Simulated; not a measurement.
Input and command of a calculation (plane waves; scalar-relativistic PAW potentials unless the input names others):

```yaml
crystal:
  lattice:
    - [6.1510164499, 0.0006846236, -0.1171400818]
    - [-2.7837574327, 5.4850431531, 0.1171400817]
    - [-1.5316713539, 0.940173189, 2.2506787004]
  atoms:
    - { symbol: Au, position: [0.0, 0.5, 0.0] }
    - { symbol: Au, position: [0.5, 0.5, 0.0] }
    - { symbol: Au, position: [0.0, 0.0, 0.0] }
    - { symbol: Au, position: [0.5, 0.0, 0.0] }
basis:
  ecutwfc: 420
kpoints:
  mp_grid: { grid: [7, 7, 15] }
hamiltonian:
  xc: pbe
scf:
  occupations: { method: gaussian, width: 0.1 }
  NELM: 0.3
  max_iter: 75
output:
  forces: true
  eigenvalues: true
  stress: true
```

```bash
dft run input.yaml --threads 8 --pin off --max-ram 20480MiB --backend cpu --events-out ev --progress --plain --runs-dir out
```

Task: What will the program do with this input?

Result: The program refuses it, because of a keyword of another program (scf.NELM: not typed → 0.3). Without that key it is accepted.

Abridged log:
```
Error: YAML parse error: error: line 19 column 3: unknown field `NELM`, expected one of max_iter, algorithm, n_extra_bands, self_checks, convergence, lower_state_search, omitted_lower_state_checks, lower_solution_reach, mixing, occupations, eigensolver, initial_density, exx
  --> <input>:19:3
   |
17 | scf:
18 |   occupations: { method: gaussian, width: 0.1 }
19 |   NELM: 0.3
   |   ^ unknown field `NELM`, expected one of max_iter, algorithm, n_extra_bands, self_checks, convergence, lower_state_search, omitted_lower_state_checks, lower_solution_reach, mixing, occupations, eigensolver, initial_density, exx
20 |   max_iter: 75
21 | output:
   |
```